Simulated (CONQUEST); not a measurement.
HgS:

```
CELL_PARAMETERS angstrom
4.13778 0.00000 0.00000
0.00000 4.13778 0.00000
0.00000 0.00000 5.85170
ATOMIC_POSITIONS crystal
Hg 0.00000 0.00000 0.00000
Hg 0.50000 0.50000 0.50000
S 0.00000 0.50000 0.25000
S 0.50000 0.00000 0.75000
```

Measurements of this composition are mostly on another form, of space group No. 152.

- Program: CONQUEST 1.3
- Task: single point
- Functional: PBE
- Potentials or basis: PseudoDojo NC PBE, DZP, grid cutoff 120 Ha
- k mesh: 7 × 7 × 5
- Occupations: fermi-dirac, width 0.05 eV
- Spin: no spin polarisation

On this cell: pressure 5.2 GPa; largest force zero by symmetry; band gap on the k mesh none (metal or under the smearing width).

The same run follows on a disturbed copy (atoms moved at random, drawn with an rms of 0.05 Å):

```
CELL_PARAMETERS angstrom
4.13778 0.00000 0.00000
0.00000 4.13778 0.00000
0.00000 0.00000 5.85170
ATOMIC_POSITIONS crystal
Hg 0.49378 0.50311 0.50245
Hg 0.99378 0.00311 0.00245
S 0.00611 0.49929 0.24575
S 0.50611 0.99929 0.74575
```

Task: What changes?

Result: The energy (extrapolated to zero smearing) moves by +4.2 meV/atom; pressure 5.3 GPa; largest force 0.246 eV/Å; band gap on the k mesh none (metal or under the smearing width).

Forces in eV/Å, atoms in the order of the input:
```
Hg   0.181 -0.074 -0.146
Hg   0.181 -0.074 -0.146
S   -0.179  0.079  0.148
S   -0.179  0.079  0.148
```

Caveats: the basis of atomic orbitals isn't converged, which shifts pressures, moduli and gaps; the box holds several primitive cells, so bands are folded and the points are those of the box's own zone (some runs).

Time and hardware: two timed runs behind this (PBE single point) took 24 s of wall time each, on one thread of Intel Xeon 6975P-C (Granite Rapids). Launch command: `Conquest`. The hosts were shared, so the times are rough.
